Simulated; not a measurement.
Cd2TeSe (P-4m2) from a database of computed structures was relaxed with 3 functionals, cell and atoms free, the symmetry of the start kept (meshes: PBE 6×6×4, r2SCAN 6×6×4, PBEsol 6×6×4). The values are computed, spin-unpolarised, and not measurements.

The r2SCAN result:
```cif
data_structure
_symmetry_space_group_name_H-M 'P 1'
_symmetry_Int_Tables_number 1
_cell_length_a 4.4956
_cell_length_b 4.4956
_cell_length_c 6.3241
_cell_angle_alpha 90.000
_cell_angle_beta 90.000
_cell_angle_gamma 90.000
_cell_volume 127.82
loop_
_atom_site_label
_atom_site_type_symbol
_atom_site_fract_x
_atom_site_fract_y
_atom_site_fract_z
_atom_site_occupancy
Cd1 Cd 0.50000 0.00000 0.76782 1
Cd2 Cd 0.00000 0.50000 0.23218 1
Te1 Te 0.00000 0.00000 0.50000 1
Se1 Se 0.50000 0.50000 0.00000 1
```

Space group P-4m2 (No. 115), tetragonal; a = 4.496 Å, c = 6.324 Å in the conventional setting, 31.95 Å³ an atom. Cd has 2 Se at 2.68 Å and 2 Te at 2.81 Å; Te has 4 Cd at 2.81 Å; Se has 4 Cd at 2.68 Å.

Q: Order the functionals by the relaxed volume, smallest first.
A. PBEsol
B. PBE
C. r2SCAN

A: A (31.06 Å³/atom), C (31.95 Å³/atom), B (32.90 Å³/atom).

Q: What lattice does PBE give?

A: a = 4.538 Å, c = 6.390 Å; the volume differs by +2.9 % from r2SCAN's. Cd has 2 Se at 2.71 Å and 2 Te at 2.84 Å; Te has 4 Cd at 2.84 Å; Se has 4 Cd at 2.71 Å.

Q: How does the cell change with PBEsol?

A: a = 4.453 Å, c = 6.266 Å; the volume differs by -2.8 % from r2SCAN's. Cd has 2 Se at 2.66 Å and 2 Te at 2.79 Å; Te has 4 Cd at 2.79 Å; Se has 4 Cd at 2.66 Å.

Q: Held at the r2SCAN cell, what mean stress does PBE find, and does its sign point to its own minimum?

A: Yes. PBE +1.22 GPa, and its relaxed volume is +2.9 % from r2SCAN's. Compression counts positive, so a positive stress asks for a larger cell.

Wall times with 4 atoms in the input: PBE band structure, 19 s; PBE relaxation, 32 s; PBEsol relaxation, 32 s; r2SCAN relaxation, 75 s. They ran on 2 threads of Arm Neoverse V1. Launch command: `dft run input.yaml --threads 2 --pin off --max-ram 2211MiB --backend cpu --events-out ev --progress --plain --runs-dir out`. The times give a sense of scale, and aren't a controlled comparison. The hosts were shared with other jobs. The program was a development build.
